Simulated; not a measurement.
The system is TaO2.

```
Ta O
1.0
     5.00715    0.00000    0.00000
     0.00000    5.00715    0.00000
     0.00000    0.00000    2.87610
Ta O
2 4
Direct
  0.50000 0.50000 0.00000
  0.00000 0.00000 0.50000
  0.78528 0.78528 0.00000
  0.21472 0.21472 0.00000
  0.28528 0.71472 0.50000
  0.71472 0.28528 0.50000
```

The cell comes from a database or a generator and needn't be the stable form of this composition.

Base run:

- Program: an electronic-structure code
- Functional: PBEsol
- Potentials or basis: built-in PAW
- Cutoff: 420 eV (not typed: the program's choice for these potentials)
- k mesh: 6 × 6 × 9
- Occupations: fermi-dirac, width 0.05 eV
- Spin: no spin polarisation
- Hubbard terms: Ta d U = 8 eV

Its results: band gap on the k mesh none (metal or under the smearing width); pressure 0.2 GPa; largest force 0.065 eV/Å.

Task: The run is repeated on the same cell with these changes: hubbard terms from Ta d U = 8 eV to none; hubbard projectors from ortho-atomic (the default) to none. What comes out?

Result: Band gap on the k mesh none (metal or under the smearing width); pressure -8.4 GPa; largest force 0.336 eV/Å.

Caveats: spin-orbit coupling is left out, which moves the levels of the heavy elements; the PAW data sets come from PBE, with cores solved anew for the run's functional, which leaves a small shift of forces and pressure; U without spin polarisation on a metal has little footing (some runs).

Wall time of the runs with 6 atoms in the input: PBEsol band structure, 11 s; PBEsol+U band structure, 11 s. They ran on 2 threads of Arm Neoverse V1. Launch command: `dft run input.yaml --threads 2 --pin off --max-ram 5632MiB --backend cpu --events-out ev --progress --plain --runs-dir out`. Each time covers all that its run computed. The hosts were shared, so the times are rough. The program was a development build.
